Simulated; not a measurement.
# HC: trial inputs

Aim: change settings of a sound input for HC at random, sound and unsound, see how each run ends, and step back from each failure until it runs.

Program: an electronic-structure code. Level of theory: DFT PBE, scalar-relativistic, plane waves, PAW for the reference; the trials change it, as their inputs show. These are calculated values, not measurements.

20 further runs of the same task are left out: 8 that didn't finish, 12 set aside as unsound or not needed.

### 1 The starting structure

It takes space group P-3m1 (No. 164, trigonal). The conventional cell has a = 2.528 Å, b = 2.528 Å, c = 4.873 Å, α = 90.00°, β = 90.00°, γ = 120.00°. H (site symmetry 3m) has 1 C at 1.11 Å as nearest neighbours. C (site symmetry 3m) has 1 H at 1.11 Å as nearest neighbours.

Coordinates:

```xyz
4
Lattice="2.5282 0.0000 0.0000 -1.2641 2.1895 0.0000 0.0000 0.0000 4.8734" Properties=species:S:1:pos:R:3 pbc="T T T"
H     0.0000    1.4596    3.7712
H     1.2641    0.7298    1.1022
C     0.0000    1.4596    2.6662
C     1.2641    0.7298    2.2073
```

Source of the structure: the Materials Project (structure only). It is taken as it stands there.

### 2 The reference input

input.yaml reads:

```yaml
crystal:
  lattice:
    - [2.5281676507, 0.0, 0.0]
    - [-1.2640838253, 2.1894574105, 0.0]
    - [0.0, 0.0, 4.8734453]
  atoms:
    - { symbol: H, position: [0.33333333, 0.66666667, 0.77382808] }
    - { symbol: H, position: [0.66666667, 0.33333333, 0.22617192] }
    - { symbol: C, position: [0.33333333, 0.66666667, 0.54708427] }
    - { symbol: C, position: [0.66666667, 0.33333333, 0.45291573] }
basis:
  ecutwfc: 420
kpoints:
  mp_grid: { grid: [12, 12, 6] }
hamiltonian:
  xc: pbe
scf:
  occupations: { method: gaussian, width: 0.1 }
output:
  forces: true
  stress: true
  eigenvalues: true
```

It was run beforehand and gave: -133.5067 eV/atom at zero smearing, pressure 2.62 GPa, largest force 0.125 eV/Å, gap on the mesh 3.40 eV, in 6 SCF cycles and 1 s.

These settings were drawn at random to show what each does; none of the numbers is a converged property of the crystal. Energies are extrapolated to zero smearing. Many trials also carry a cap on SCF cycles, which stays when other changes are undone.

### 3 Trial 1

input.yaml reads:

```yaml
crystal:
  lattice:
    - [2.5281676507, 0.0, 0.0]
    - [-1.2640838253, 2.1894574105, 0.0]
    - [0.0, 0.0, 4.8734453]
  atoms:
    - { symbol: H, position: [0.3333333333, 0.6666666667, 0.77382808] }
    - { symbol: H, position: [0.6666666667, 0.3333333333, 0.22617192] }
    - { symbol: C, position: [0.3333333333, 0.6666666667, 0.54708427] }
    - { symbol: C, position: [0.6666666667, 0.3333333333, 0.45291573] }
basis:
  ecutwfc: "36 Ry"
kpoints:
  mp_grid: { grid: [11, 1, 5] }
hamiltonian:
  xc: pbe
scf:
  occupations: { method: gaussian, width: 0.1 }
output:
  forces: true
  stress: true
  eigenvalues: true
```

Run with:

```bash
$ dft run input.yaml --threads 1 --pin off --max-ram 1331MiB --backend cpu --events-out ev --progress --plain --runs-dir out
```

The log of the run, cut to the lines that bear on the results:

```text
Warning: crystal.symmetry: narrowed to the stabiliser of the k-point mesh — unitary ops 12 → 4; excluded 8 operations that carry a point of the 11×1×5 mesh (shift [0, 0, 0]) off the mesh (the run samples exactly the mesh kpoints.mp_grid names, as under crystal.symmetry.detect: false, and [...]
Warning: RAYON_NUM_THREADS=1 ignored (pool sized by the plan → 1); use --threads N
[...]
Pseudopotentials: kind: paw
Pseudopotential: H, paw, valence charge 1, recommended cutoff 420 eV (normal), H.paw
Pseudopotential: C, paw, valence charge 4, recommended cutoff 420 eV (normal), C.paw
Functional definition: PBE
[...]
Crystal: 4 atoms, lattice volume = 26.976 Å³
Basis set: ecut = 489.804952427784 eV, 659 PW (Γ), exchange–correlation on 40×40×72 points (8 copies of the dense FFT grid, shifted against one another)
Bands: 9, of which v1, the nominal top of the filled ones, is band 5 counted from 1 (4 counted from 0)
Symmetry: 4 space group operations
k-points: 28 of 55
[...]
SCF iter   1: F=—  HF=-530.808798 eV  |F-HF|=—  |Δ(HF+E_count)|=         —  Δρ=4.72e-2  dr2=2.22e-1  ethr=1.77e-3  ⟨swp⟩=4.6  Hψ=1554  notcnv=0
[...]
SCF iter   6: F=-530.791360 eV  HF=-530.791360 eV  |F-HF|=1.99e-8  |Δ(HF+E_count)|=   2.17e-7  Δρ=1.10e-5  dr2=1.51e-8  ethr=1.00e-9  ⟨swp⟩=6.2  Hψ=1305  notcnv=0
[...]
SCF converged after 6 iterations
Free energy (F): -530.791360 eV
[...]
E sigma→0 (E₀):  -530.791360 eV
Fermi energy:    5.137241 eV
[...]
--- Forces (eV/Å), atoms counted from 1 ---
  atom   1  H     -0.63680407    -0.36765900     1.95370033
  atom   2  H      0.63680407     0.36765900    -1.95370033
  atom   3  C      0.74809844     0.43191484    -1.74365017
  atom   4  C     -0.74809844    -0.43191484     1.74365017
[...]
--- Stress (GPa, compression-positive) ---
       15.038912      23.327423      -8.021664
       23.327423     -11.897276      -4.631310
       -8.021671      -4.631314      27.980859
  P = ⅓ Tr σ = 10.3742 GPa (103.742 kbar)
--- Band table (eV; the first three rows and the last of 28) ---
  k-point 0: bands = ["-14.4859", "-6.4759", "-0.4534", "3.1300", "3.1686", "10.3137", "12.1312", "12.1481", "12.2578"]
[...]
```

It took 0.56 s on 1 thread of an x86-64 CPU, shared host; peak memory 0.36 GiB.

The run converges in 6 SCF iterations on 28 irreducible k-points: energy 809 meV per atom above the reference, pressure 10.37 GPa, largest force 2.087 eV/Å, gap between the k-points 3.93 eV. It warns that the mesh lowers the symmetry.

### 4 Trial 2

input.yaml reads:

```yaml
crystal:
  lattice:
    - [2.5281676507, 0.0, 0.0]
    - [-1.2640838253, 2.1894574105, 0.0]
    - [0.0, 0.0, 4.8734453]
  atoms:
    - { symbol: H, position: [0.3333333333, 0.6666666667, 0.77382808] }
    - { symbol: H, position: [0.6666666667, 0.3333333333, 0.22617192] }
    - { symbol: C, position: [0.3333333333, 0.6666666667, 0.54708427] }
    - { symbol: C, position: [0.6666666667, 0.3333333333, 0.45291573] }
basis:
  ecutwfc: 30
kpoints:
  mp_grid: { grid: [12, 12, 6] }
hamiltonian:
  xc: pbe
scf:
  occupations: { method: gaussian, width: 0.1 }
  convergence: { dr2_threshold: 0 }
  max_iter: 71
output:
  forces: true
  stress: true
  eigenvalues: true
```

Run with:

```bash
$ dft run input.yaml --threads 1 --pin off --max-ram 1331MiB --backend cpu --events-out ev --progress --plain --runs-dir out
```

The log of the run:

```text
Error: invalid value for `scf.convergence.dr2_threshold`: must be finite and > 0; got 0 eV
```

It took 0.02 s on 1 thread, shared host; peak memory 0.05 GiB.

The program refuses the input.

### 5 Trial 2, with the SCF limits set back

Edit input.yaml of step 4 so:

```diff
@@ -18,3 +18,2 @@
   occupations: { method: gaussian, width: 0.1 }
-  convergence: { dr2_threshold: 0 }
   max_iter: 71
```

Run with:

```bash
$ dft run input.yaml --threads 1 --pin off --max-ram 1331MiB --backend cpu --events-out ev --progress --plain --runs-dir out
```

The log of the run:

```text
Error: inconsistent input (basis.ecutwfc, kpoints): the smallest per-k basis holds n_pw = 4 plane waves (k-point 2, counted from 0 among those solved) but the deck needs at least 6 band(s) per channel, and no run solves more bands than the smallest per-k basis has plane waves; raise basis.ecutwfc until the smallest per-k basis, which caps the automatic band count, holds at least 6 plane waves
```

Run time: 0.04 s. Hardware: 1 thread, shared host; peak memory 0.1 GiB.

The program refuses the input.

With the wavefunction cutoff set back no drawn change is left, and the reference run shows that this converges.

### 6 Trial 3

input.yaml reads:

```yaml
crystal:
  lattice:
    - [2.5281676507, 0.0, 0.0]
    - [-1.2640838253, 2.1894574105, 0.0]
    - [0.0, 0.0, 4.8734453]
  atoms:
    - { symbol: H, position: [0.3333333333, 0.6666666667, 0.77382808] }
    - { symbol: H, position: [0.6666666667, 0.3333333333, 0.22617192] }
    - { symbol: C, position: [0.3333333333, 0.6666666667, 0.54708427] }
    - { symbol: C, position: [0.6666666667, 0.3333333333, 0.45291573] }
basis:
  ecutwfc: 30
kpoints:
  mp_grid: { grid: [12, 12, 6] }
hamiltonian:
  xc: pbe
scf:
  occupations: { method: fermi_dirac, width: 0.095 }
  max_iter: 40
output:
  forces: true
  stress: true
  eigenvalues: true
```

Run with:

```bash
$ dft run input.yaml --threads 1 --pin off --max-ram 1331MiB --backend cpu --events-out ev --progress --plain --runs-dir out
```

The log of the run:

```text
Error: inconsistent input (basis.ecutwfc, kpoints): the smallest per-k basis holds n_pw = 4 plane waves (k-point 2, counted from 0 among those solved) but the deck needs at least 6 band(s) per channel, and no run solves more bands than the smallest per-k basis has plane waves; raise basis.ecutwfc until the smallest per-k basis, which caps the automatic band count, holds at least 6 plane waves
```

Run time: 0.04 s. Hardware: 1 thread, shared host; peak memory 0.1 GiB.

The program refuses the input.

### 7 Trial 3, with the wavefunction cutoff set back

Edit input.yaml of step 6 so:

```diff
@@ -11,3 +11,3 @@
 basis:
-  ecutwfc: 30
+  ecutwfc: 420
 kpoints:
```

Run with:

```bash
$ dft run input.yaml --threads 1 --pin off --max-ram 1331MiB --backend cpu --events-out ev --progress --plain --runs-dir out
```

The log of the run, cut to the lines that bear on the results:

```text
[...]
SCF converged after 6 iterations
Free energy (F): -534.026934 eV
[...]
E sigma→0 (E₀):  -534.026934 eV
Fermi energy:    5.184349 eV
[...]
--- Forces (eV/Å), atoms counted from 1 ---
  atom   1  H      0.00000000     0.00000000     0.12474282
  atom   2  H     -0.00000000    -0.00000000    -0.12474282
  atom   3  C     -0.00000000     0.00000000    -0.08620584
  atom   4  C      0.00000000    -0.00000000     0.08620584
[...]
--- Stress (GPa, compression-positive) ---
        2.603575      -0.000000       0.000000
       -0.000000       2.603575      -0.000000
        0.000000      -0.000000       2.661499
  P = ⅓ Tr σ = 2.6229 GPa (26.229 kbar)
--- Band table (eV; the first three rows and the last of 100) ---
  k-point 0: bands = ["-14.2167", "-6.2011", "-0.3476", "3.3858", "3.3858", "10.4191", "12.4033", "12.4033", "12.4042"]
[...]
```

Wall time 1 s (1 thread of an x86-64 CPU, shared host); peak memory 0.39 GiB.

The run converges in 6 SCF iterations on 100 irreducible k-points: the reference's energy to 0.01 meV per atom, pressure 2.62 GPa, largest force 0.125 eV/Å, gap between the k-points 3.40 eV.

### 8 Trial 4

input.yaml reads:

```yaml
crystal:
  lattice:
    - [2.5281676507, 0.0, 0.0]
    - [-1.2640838253, 2.1894574105, 0.0]
    - [0.0, 0.0, 4.8734453]
  atoms:
    - { symbol: H, position: [0.3333333333, 0.6666666667, 0.77382808] }
    - { symbol: H, position: [0.6666666667, 0.3333333333, 0.22617192] }
    - { symbol: C, position: [0.3333333333, 0.6666666667, 0.54708427] }
    - { symbol: C, position: [0.6666666667, 0.3333333333, 0.45291573] }
basis:
  ecutwfc: 420
kpoints:
  mp_grid: { grid: [9, 9, 4] }
hamiltonian:
  xc: pbe
scf:
  occupations: { method: cold, width: 0.51 }
  convergence: { dr2_threshold: "1e-13 eV" }
output:
  forces: true
  stress: true
  eigenvalues: true
```

Run with:

```bash
$ dft run input.yaml --threads 1 --pin off --max-ram 1331MiB --backend cpu --events-out ev --progress --plain --runs-dir out
```

The log of the run, cut to the lines that bear on the results:

```text
Warning: RAYON_NUM_THREADS=1 ignored (pool sized by the plan → 1); use --threads N
[...]
Pseudopotentials: kind: paw
Pseudopotential: H, paw, valence charge 1, recommended cutoff 420 eV (normal), H.paw
Pseudopotential: C, paw, valence charge 4, recommended cutoff 420 eV (normal), C.paw
Functional definition: PBE
[...]
Crystal: 4 atoms, lattice volume = 26.976 Å³
Basis set: ecut = 420 eV, 527 PW (Γ), exchange–correlation on 36×36×72 points (8 copies of the dense FFT grid, shifted against one another)
Bands: 9, of which v1, the nominal top of the filled ones, is band 5 counted from 1 (4 counted from 0)
Symmetry: 12 space group operations
Space group: P-3m1 (ITA 164), of the structure as read, at distance tolerance 3.0e-5 Å
k-points: 43 of 324
[...]
SCF iter   1: F=—  HF=-534.024363 eV  |F-HF|=—  |Δ(HF+E_count)|=         —  Δρ=3.71e-3  dr2=7.53e-3  ethr=1.77e-3  ⟨swp⟩=4.8  Hψ=2369  notcnv=0
[...]
F+E_penalty+E_count: -534.026636 eV  (lagrangian_ev)
[...]
E sigma→0 (E₀):  -534.026635 eV
Entropy (-TS):   0.000000 eV (0.000 meV/atom)
Fermi energy:    5.513175 eV
Step filling:    the computed levels leave a gap of 3.4015 eV = 6.7 smearing widths at the electron count; against every level under it full and every level over it empty, smearing changes F+E_penalty+E_count by -7.32e-7 meV and its σ→0 estimate by -2.59e-5 meV
[...]
--- Forces (eV/Å), atoms counted from 1 ---
  atom   1  H      0.00000000     0.00000000     0.12353382
  atom   2  H     -0.00000000    -0.00000000    -0.12353382
  atom   3  C     -0.00000000     0.00000000    -0.08467886
  atom   4  C      0.00000000    -0.00000000     0.08467886
[...]
--- Stress (GPa, compression-positive) ---
        2.613346      -0.000000       0.000000
       -0.000000       2.613346      -0.000000
        0.000000      -0.000000       2.663609
  P = ⅓ Tr σ = 2.6301 GPa (26.301 kbar)
--- Band table (eV; the first three rows and the last of 43) ---
  k-point 0: bands = ["-14.2162", "-6.2007", "-0.3473", "3.3864", "3.3864", "10.4196", "12.4038", "12.4038", "12.4045"]
[...]
```

It took 0.63 s on 1 thread of an x86-64 CPU, shared host; peak memory 0.35 GiB.

The run converges in 8 SCF iterations on 43 irreducible k-points: energy 0.07 meV per atom above the reference, pressure 2.63 GPa, largest force 0.124 eV/Å, gap between the k-points 3.40 eV.

(Continued in part 2 of 2.)
